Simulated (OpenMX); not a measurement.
# HfS2 (P-3m1) in OpenMX: notebook

One crystal, HfS2, is run at these levels: LDA; tasks: band structure, single point, equation of state.

Everything below comes from runs of OpenMX 3.8.5. Logs are shortened: lines on timing, memory, paths and dates and some standing lists are left out, and cuts for length are marked.

**Measured values to compare with.**

From “Stress-Tuned Optical Transitions in Layered 1T-MX2 (M= Hf, Zr, Sn; X= S, Se) Crystals”, 2022, arxiv:2210.12074, for a bulk crystal of HfS2: band gap 1.96 eV (indirect).

The results are compared with them further down.

### 1 Starting point

The structure is trigonal, space group P-3m1 (No. 164). The conventional cell has a = 3.640 Å, b = 3.640 Å, c = 6.056 Å, α = 90.00°, β = 90.00°, γ = 120.00°. Hf (site symmetry -3m) has 6 S at 2.54 Å as nearest neighbours. S (site symmetry 3m) has 3 Hf at 2.54 Å as nearest neighbours.

The cell is a database's computed one.

### 2 Band structure, LDA

File HfS2.dat:

```
System.CurrrentDirectory             ./
System.Name                          HfS2
DATA.PATH                            ./DFT_DATA13
level.of.stdout                      1
level.of.fileout                     0
Species.Number                       2
<Definition.of.Atomic.Species
  Hf  Hf7.0-s3p2d2f1         Hf_CA13
  S   S7.0-s2p2d1f1          S_CA13
Definition.of.Atomic.Species>

Atoms.Number                         3
Atoms.SpeciesAndCoordinates.Unit     FRAC
<Atoms.SpeciesAndCoordinates
    1  Hf    0.0000000000    0.0000000000    0.0000000000   6.000  6.000
    2  S     0.3333333333    0.6666666667    0.2360479500   3.000  3.000
    3  S     0.6666666667    0.3333333333    0.7639520500   3.000  3.000
Atoms.SpeciesAndCoordinates>

Atoms.UnitVectors.Unit               Ang
<Atoms.UnitVectors
     3.6396641800    0.0000000000    0.0000000000
    -1.8198320900    3.1520416411    0.0000000000
     0.0000000000    0.0000000000    6.0555624700
Atoms.UnitVectors>

scf.XcType                           LDA
scf.SpinPolarization                 off
scf.ElectronicTemperature            580.226
scf.energycutoff                     400.0
scf.maxIter                          100
scf.EigenvalueSolver                 band
scf.Kgrid                            9 9 5
scf.Mixing.Type                      rmm-diisk
scf.Init.Mixing.Weight               0.05
scf.Min.Mixing.Weight                0.001
scf.Max.Mixing.Weight                0.3
scf.Mixing.History                   25
scf.Mixing.StartPulay                8
scf.criterion                        1.0e-8
scf.stress.tensor                    on
MD.Type                              nomd
Band.dispersion                      on
Band.Nkpath                          9
<Band.kpath
   17   0.000000  0.000000  0.000000    0.500000  0.000000  0.000000  G M
   10   0.500000  0.000000  0.000000    0.333333  0.333333  0.000000  M K
   20   0.333333  0.333333  0.000000    0.000000  0.000000  0.000000  K G
    9   0.000000  0.000000  0.000000    0.000000  0.000000  0.500000  G A
   17   0.000000  0.000000  0.500000    0.500000  0.000000  0.500000  A L
   10   0.500000  0.000000  0.500000    0.333333  0.333333  0.500000  L H
   20   0.333333  0.333333  0.500000    0.000000  0.000000  0.500000  H A
    9   0.500000  0.000000  0.500000    0.500000  0.000000  0.000000  L M
    9   0.333333  0.333333  0.000000    0.333333  0.333333  0.500000  K H
Band.kpath>
```

Potentials or basis: OpenMX 2013 LDA set, Hf7.0-s3p2d2f1, S7.0-s2p2d1f1, grid cutoff 400 Ry.

Launch:

```
$ openmx HfS2.dat -nt 1 > HfS2.std
```

HfS2.out:

```text
Required cutoff energy (Ryd) for 3D-grids = 400.0000
      Used cutoff energy (Ryd) for 3D-grids = 360.5149, 360.5149, 390.7132
  Num. of grids of a-, b-, and c-axes = 36, 36, 72

  Num.Grid1.    36
  Num.Grid2.    36
  Num.Grid3.    72

  Cell_Volume =    468.817977367583 (Bohr^3)
  GridVol     =      0.005024198146 (Bohr^3)
  Cell vectors (bohr) of the grid cell (gtv)
    gtv_a =  0.191054666407,  0.000000000000,  0.000000000000
    gtv_b = -0.095527333203,  0.165458194619,  0.000000000000
    gtv_c =  0.000000000000,  0.000000000000,  0.158935469098
    |gtv_a| =  0.191054666407
    |gtv_b| =  0.191054666406
    |gtv_c| =  0.158935469098

***********************************************************

***********************************************************
                  SCF history at MD= 1
***********************************************************

   SCF=   1  NormRD=  1.000000000000  Uele= -19.415523751744
   SCF=   2  NormRD=  1.264925901514  Uele= -19.472722915418
   SCF=   3  NormRD=  1.220890469896  Uele= -19.483326237961
   SCF=   4  NormRD=  0.617282045442  Uele= -19.637231362001
   SCF=   5  NormRD=  0.360988521676  Uele= -19.696865108274
   SCF=   6  NormRD=  0.241836462947  Uele= -19.713649603001
   SCF=   7  NormRD=  0.169064196683  Uele= -19.719517165636
   SCF=   8  NormRD=  0.120026378601  Uele= -19.722498705759
   SCF=   9  NormRD=  0.007205202556  Uele= -19.730293812750
   SCF=  10  NormRD=  0.003538816844  Uele= -19.725982283554
   SCF=  11  NormRD=  0.002435277349  Uele= -19.728090478414
   SCF=  12  NormRD=  0.000105116460  Uele= -19.727204917626
   SCF=  13  NormRD=  0.000006083844  Uele= -19.727179729823
   SCF=  14  NormRD=  0.000000473543  Uele= -19.727178851952
   SCF=  15  NormRD=  0.000000053392  Uele= -19.727178622809
   SCF=  16  NormRD=  0.000000005409  Uele= -19.727178635321
   SCF=  17  NormRD=  0.000000000205  Uele= -19.727178637073

***********************************************************
        Total energy (Hartree) at MD = 1
***********************************************************

  Uele.        -19.727178637073

  Ukin.         22.336463538115
  UH0.        -820.542455518895
  UH1.           0.024069720606
  Una.         -28.093191996748
  Unl.           1.247933977470
  Uxc0.         -8.427231593446
  Uxc1.         -8.427231593446
  Ucore.       766.757613416391
  Uhub.          0.000000000000
  Ucs.           0.000000000000
  Uzs.           0.000000000000
  Uzo.           0.000000000000
  Uef.           0.000000000000
  UvdW           0.000000000000
  Utot.        -75.124030049953

  Note:
[... 19 lines left out ...]
  (see also PRB 72, 045121(2005) for the energy contributions)

  Chemical potential (Hartree)      -0.214864958689

***********************************************************
           Eigenvalues (Hartree) of SCF KS-eq.
***********************************************************

   Chemical Potential (Hatree) =  -0.21486495868885
   Number of States            =  23.99999999999993
   Eigenvalues
              Up-spin           Down-spin

   kloop=0
   k1=  -0.44444 k2=  -0.44445 k3=  -0.40000

    1   -2.52063729021725  -2.52063729021725
    2   -1.36140754511074  -1.36140754511074
    3   -1.35725557778220  -1.35725557778220
    4   -1.35673901335940  -1.35673901335940
    5   -0.66429208599055  -0.66429208599055
    6   -0.64672276093442  -0.64672276093442
[... 10 lines left out ...]
   17   -0.00054880339546  -0.00054880339546
   18    0.02104657468616   0.02104657468616
   [... 48 higher levels ...]

   kloop=1
   k1=  -0.44444 k2=  -0.44445 k3=  -0.20000

    1   -2.52063768686570  -2.52063768686570
    2   -1.36141027783189  -1.36141027783189
    3   -1.35725293547629  -1.35725293547629
    4   -1.35673946644765  -1.35673946644765
    5   -0.66322049572961  -0.66322049572961
    6   -0.64811215845562  -0.64811215845562
[... 10 lines left out ...]
   17    0.00033150641470   0.00033150641470
   18    0.03710560986206   0.03710560986206
   [... 48 higher levels ...]

   [... 200 further k-points ...]

   kloop=202
   k1=   0.00000 k2=  -0.00000 k3=   0.00000

    1   -2.52091012927388  -2.52091012927388
    2   -1.35857203670943  -1.35857203670943
    3   -1.35454780963194  -1.35454780963194
    4   -1.35454777253076  -1.35454777253076
    5   -0.71038274951893  -0.71038274951893
    6   -0.64902519004017  -0.64902519004017
[... 10 lines left out ...]
   17   -0.03126207498370  -0.03126207498370
   18   -0.02576062595033  -0.02576062595033
   [... 48 higher levels ...]

***********************************************************
                   Mulliken populations
***********************************************************

  Total spin moment (muB)   0.000000000

                    Up spin      Down spin     Sum           Diff
      1   Hf      5.785032509  5.785032509  11.570065018   0.000000000
      2    S      3.107483745  3.107483745   6.214967491   0.000000000
      3    S      3.107483745  3.107483745   6.214967491   0.000000000

 Sum of MulP: up   =    12.00000 down          =    12.00000
              total=    24.00000 ideal(neutral)=    24.00000

  Decomposed Mulliken populations

    1   Hf          Up spin      Down spin     Sum           Diff
            multiple
  s           0    0.996985736  0.996985736   1.993971472   0.000000000
   sum over m      0.996985736  0.996985736   1.993971472   0.000000000
  s           1    0.223354282  0.223354282   0.446708564   0.000000000
   sum over m      0.223354282  0.223354282   0.446708564   0.000000000
  s           2    0.009866993  0.009866993   0.019733987   0.000000000
   sum over m      0.009866993  0.009866993   0.019733987   0.000000000
   sum over m+mul  1.230207011  1.230207011   2.460414022   0.000000000
  px          0    0.987260792  0.987260792   1.974521584   0.000000000
  py          0    0.987260870  0.987260870   1.974521740   0.000000000
  pz          0    0.988893771  0.988893771   1.977787542   0.000000000
   sum over m      2.963415433  2.963415433   5.926830866   0.000000000
  px          1    0.098043474  0.098043474   0.196086948   0.000000000
  py          1    0.098043819  0.098043819   0.196087638   0.000000000
  pz          1    0.107241836  0.107241836   0.214483672   0.000000000
   sum over m      0.303329129  0.303329129   0.606658259   0.000000000
   sum over m+mul  3.266744562  3.266744562   6.533489124   0.000000000
  d3z^2-r^2   0    0.165643496  0.165643496   0.331286991   0.000000000
  dx^2-y^2    0    0.221274518  0.221274518   0.442549035   0.000000000
  dxy         0    0.221273834  0.221273834   0.442547667   0.000000000
  dxz         0    0.261359177  0.261359177   0.522718354   0.000000000
  dyz         0    0.261359036  0.261359036   0.522718071   0.000000000
   sum over m      1.130910059  1.130910059   2.261820119   0.000000000
  d3z^2-r^2   1   -0.009992159 -0.009992159  -0.019984317   0.000000000
  dx^2-y^2    1   -0.006670244 -0.006670244  -0.013340487   0.000000000
  dxy         1   -0.006670214 -0.006670214  -0.013340428   0.000000000
  dxz         1   -0.002461846 -0.002461846  -0.004923691   0.000000000
  dyz         1   -0.002461871 -0.002461871  -0.004923743   0.000000000
   sum over m     -0.028256333 -0.028256333  -0.056512666   0.000000000
   sum over m+mul  1.102653726  1.102653726   2.205307453   0.000000000
  f5z^2-3r^2  0    0.013731925  0.013731925   0.027463850   0.000000000
  f5xz^2-xr^2 0    0.029758421  0.029758421   0.059516843   0.000000000
  f5yz^2-yr^2 0    0.029758468  0.029758468   0.059516936   0.000000000
  fzx^2-zy^2  0    0.032096997  0.032096997   0.064193995   0.000000000
  fxyz        0    0.032096922  0.032096922   0.064193845   0.000000000
  fx^3-3*xy^2 0    0.025610055  0.025610055   0.051220111   0.000000000
  f3yx^2-y^3  0    0.022374420  0.022374420   0.044748841   0.000000000
   sum over m      0.185427210  0.185427210   0.370854419   0.000000000
   sum over m+mul  0.185427210  0.185427210   0.370854419   0.000000000

    2    S          Up spin      Down spin     Sum           Diff
            multiple
  s           0    0.911351930  0.911351930   1.822703860   0.000000000
   sum over m      0.911351930  0.911351930   1.822703860   0.000000000
  s           1   -0.005630169 -0.005630169  -0.011260337   0.000000000
   sum over m     -0.005630169 -0.005630169  -0.011260337   0.000000000
   sum over m+mul  0.905721761  0.905721761   1.811443522   0.000000000
  px          0    0.718462045  0.718462045   1.436924089   0.000000000
  py          0    0.718462183  0.718462183   1.436924366   0.000000000
  pz          0    0.730440609  0.730440609   1.460881217   0.000000000
   sum over m      2.167364836  2.167364836   4.334729673   0.000000000
  px          1   -0.002204831 -0.002204831  -0.004409662   0.000000000
  py          1   -0.002204870 -0.002204870  -0.004409740   0.000000000
  pz          1    0.003240409  0.003240409   0.006480817   0.000000000
   sum over m     -0.001169293 -0.001169293  -0.002338585   0.000000000
   sum over m+mul  2.166195544  2.166195544   4.332391088   0.000000000
  d3z^2-r^2   0    0.010625438  0.010625438   0.021250875   0.000000000
  dx^2-y^2    0    0.007952283  0.007952283   0.015904567   0.000000000
  dxy         0    0.007952258  0.007952258   0.015904515   0.000000000
  dxz         0    0.010673085  0.010673085   0.021346171   0.000000000
  dyz         0    0.010673089  0.010673089   0.021346177   0.000000000
   sum over m      0.047876153  0.047876153   0.095752305   0.000000000
   sum over m+mul  0.047876153  0.047876153   0.095752305   0.000000000
  f5z^2-3r^2  0    0.003726286  0.003726286   0.007452572   0.000000000
  f5xz^2-xr^2 0   -0.003684492 -0.003684492  -0.007368983   0.000000000
  f5yz^2-yr^2 0   -0.003684581 -0.003684581  -0.007369162   0.000000000
  fzx^2-zy^2  0    0.000745595  0.000745595   0.001491191   0.000000000
  fxyz        0    0.000745472  0.000745472   0.001490944   0.000000000
  fx^3-3*xy^2 0   -0.010750710 -0.010750710  -0.021501420   0.000000000
  f3yx^2-y^3  0    0.000592717  0.000592717   0.001185434   0.000000000
   sum over m     -0.012309712 -0.012309712  -0.024619424   0.000000000
   sum over m+mul -0.012309712 -0.012309712  -0.024619424   0.000000000

    3    S          Up spin      Down spin     Sum           Diff
            multiple
  s           0    0.911351930  0.911351930   1.822703860   0.000000000
   sum over m      0.911351930  0.911351930   1.822703860   0.000000000
  s           1   -0.005630169 -0.005630169  -0.011260337   0.000000000
   sum over m     -0.005630169 -0.005630169  -0.011260337   0.000000000
   sum over m+mul  0.905721761  0.905721761   1.811443522   0.000000000
  px          0    0.718462045  0.718462045   1.436924089   0.000000000
  py          0    0.718462183  0.718462183   1.436924366   0.000000000
  pz          0    0.730440609  0.730440609   1.460881217   0.000000000
   sum over m      2.167364836  2.167364836   4.334729673   0.000000000
  px          1   -0.002204831 -0.002204831  -0.004409662   0.000000000
  py          1   -0.002204870 -0.002204870  -0.004409740   0.000000000
  pz          1    0.003240409  0.003240409   0.006480817   0.000000000
   sum over m     -0.001169293 -0.001169293  -0.002338585   0.000000000
   sum over m+mul  2.166195544  2.166195544   4.332391088   0.000000000
  d3z^2-r^2   0    0.010625438  0.010625438   0.021250875   0.000000000
  dx^2-y^2    0    0.007952283  0.007952283   0.015904567   0.000000000
  dxy         0    0.007952258  0.007952258   0.015904515   0.000000000
  dxz         0    0.010673085  0.010673085   0.021346171   0.000000000
  dyz         0    0.010673089  0.010673089   0.021346177   0.000000000
   sum over m      0.047876153  0.047876153   0.095752305   0.000000000
   sum over m+mul  0.047876153  0.047876153   0.095752305   0.000000000
  f5z^2-3r^2  0    0.003726286  0.003726286   0.007452572   0.000000000
  f5xz^2-xr^2 0   -0.003684492 -0.003684492  -0.007368983   0.000000000
  f5yz^2-yr^2 0   -0.003684581 -0.003684581  -0.007369162   0.000000000
  fzx^2-zy^2  0    0.000745595  0.000745595   0.001491191   0.000000000
  fxyz        0    0.000745472  0.000745472   0.001490944   0.000000000
  fx^3-3*xy^2 0   -0.010750710 -0.010750710  -0.021501420   0.000000000
  f3yx^2-y^3  0    0.000592717  0.000592717   0.001185434   0.000000000
   sum over m     -0.012309712 -0.012309712  -0.024619424   0.000000000
   sum over m+mul -0.012309712 -0.012309712  -0.024619424   0.000000000

***********************************************************
       xyz-coordinates (Ang) and forces (Hartree/Bohr)
***********************************************************

<coordinates.forces
  3
    1    Hf     0.00000   0.00000   0.00000  -0.000000000038  0.000000000000 -0.000000000000
    2     S    -0.00000   2.10136   1.42940   0.000000000303  0.000050620274 -0.001899287370
    3     S     1.81983   1.05068   4.62616  -0.000000000264 -0.000050620275  0.001899287370
coordinates.forces>

***********************************************************
       Fractional coordinates of the final structure
***********************************************************

     1     Hf     0.00000000000000   0.00000000000000   0.00000000000000
     2      S     0.33333333330000   0.66666666670000   0.23604795000000
     3      S     0.66666666670000   0.33333333330000   0.76395205000000
```

Run time: 4.6 min. Hardware: 1 thread of AMD EPYC, shared host; peak memory 0.86 GiB.

What came out:

* Free energy: -2044.2290 eV
* Pressure: -3.7 GPa
* Largest force: 0.098 eV/Å
* Band gap on the k mesh: 1.06 eV, indirect (least direct gap 1.79 eV)
* Band gap along the path: 1.03 eV, indirect (least direct gap 1.81 eV)
* Mulliken charges: Hf +0.43; S -0.21 e

Forces on the atoms (eV/Å):
```
Hf   0.000  0.000  0.000
S    0.000  0.003 -0.098
S    0.000 -0.003  0.098
```

Levels at the corners of the path, in eV from the valence-band top:
| point | band 10 | band 11 | band 12 | band 13 | band 14 | band 15 |
| --- | --- | --- | --- | --- | --- | --- |
| Γ | -0.08 | -0.06 | -0.06 | 1.85 | 1.85 | 2.52 |
| M | -2.42 | -1.76 | -1.23 | 1.19 | 3.83 | 3.86 |
| K | -2.03 | -2.03 | -1.62 | 2.42 | 3.57 | 3.57 |
| Γ | -0.08 | -0.06 | -0.06 | 1.85 | 1.85 | 2.52 |
| A | -1.67 | -0.14 | -0.14 | 1.81 | 1.81 | 2.78 |
| L | -2.30 | -1.06 | -0.89 | 1.03 | 3.82 | 3.89 |
| H | -2.04 | -1.76 | -1.76 | 2.57 | 3.27 | 3.27 |
| A|L | -1.67 | -0.14 | -0.14 | 1.81 | 1.81 | 2.78 |
| M|K | -2.42 | -1.76 | -1.23 | 1.19 | 3.83 | 3.86 |
| H | -2.04 | -1.76 | -1.76 | 2.57 | 3.27 | 3.27 |

Caveat: Mulliken charges move with the basis; spin-orbit coupling is left out, which moves the levels of the heavy elements; the basis of atomic orbitals isn't converged, which shifts pressures, moduli and gaps.

### 3 Single point, LDA, 23.16 Å³/atom

HfS2.dat, as its differences from that of step 2:

```diff
@@ -40,16 +40,2 @@
 scf.criterion                        1.0e-8
-scf.stress.tensor                    on
 MD.Type                              nomd
-Band.dispersion                      on
-Band.Nkpath                          9
-<Band.kpath
-   17   0.000000  0.000000  0.000000    0.500000  0.000000  0.000000  G M
-   10   0.500000  0.000000  0.000000    0.333333  0.333333  0.000000  M K
-   20   0.333333  0.333333  0.000000    0.000000  0.000000  0.000000  K G
-    9   0.000000  0.000000  0.000000    0.000000  0.000000  0.500000  G A
-   17   0.000000  0.000000  0.500000    0.500000  0.000000  0.500000  A L
-   10   0.500000  0.000000  0.500000    0.333333  0.333333  0.500000  L H
-   20   0.333333  0.333333  0.500000    0.000000  0.000000  0.500000  H A
-    9   0.500000  0.000000  0.500000    0.500000  0.000000  0.000000  L M
-    9   0.333333  0.333333  0.000000    0.333333  0.333333  0.500000  K H
-Band.kpath>
```

Potentials or basis: OpenMX 2013 LDA set, Hf7.0-s3p2d2f1, S7.0-s2p2d1f1, fixed grid of 36 × 36 × 72 points.

Launch:

```
$ openmx HfS2.dat -nt 1 > HfS2.std
```

Wall time 4.2 min (1 thread of AMD EPYC, shared host); peak memory 0.86 GiB.

Results (log left out):

| Item | Value |
| --- | --- |
| Free energy | -2044.2290 eV |
| Largest force | 0.098 eV/Å |
| Band gap on the k mesh | 1.06 eV, indirect (least direct gap 1.79 eV) |
| Mulliken charges | Hf +0.43; S -0.21 e |

Caveat: Mulliken charges move with the basis; spin-orbit coupling is left out, which moves the levels of the heavy elements; an odd mesh through Γ misses points on the zone boundary, where band edges often lie; the basis of atomic orbitals isn't converged, which shifts pressures, moduli and gaps.

### 4 Single point, LDA, 22.69 Å³/atom (volume scaled by 0.98)

HfS2.dat, as its differences from that of step 3:

```diff
@@ -21,5 +21,5 @@
 <Atoms.UnitVectors
-     3.6396641800    0.0000000000    0.0000000000
-    -1.8198320900    3.1520416411    0.0000000000
-     0.0000000000    0.0000000000    6.0555624700
+     3.6152361676    0.0000000000    0.0000000000
+    -1.8076180838    3.1308863618    0.0000000000
+     0.0000000000    0.0000000000    6.0149198866
 Atoms.UnitVectors>
@@ -29,3 +29,2 @@
 scf.ElectronicTemperature            580.226
-scf.energycutoff                     400.0
 scf.maxIter                          100
@@ -41 +40,3 @@
 MD.Type                              nomd
+scf.Ngrid                            36 36 72
+scf.energycutoff                     400.0
```

Launch:

```
$ openmx HfS2.dat -nt 1 > HfS2.std
```

Run time: 4.2 min. Hardware: 1 thread of AMD EPYC, shared host; peak memory 0.86 GiB.

It converged, with:

```yaml
Free_energy: -2044.2528 eV
Largest_force: 0.151 eV/Å
Band_gap_on_the_k_mesh: 1.04 eV, indirect (least direct gap 1.79 eV)
Mulliken_charges: Hf +0.42; S -0.21 e
```

Caveat: Mulliken charges move with the basis; spin-orbit coupling is left out, which moves the levels of the heavy elements; an odd mesh through Γ misses points on the zone boundary, where band edges often lie; the basis of atomic orbitals isn't converged, which shifts pressures, moduli and gaps.

(Continued in part 2 of 2.)
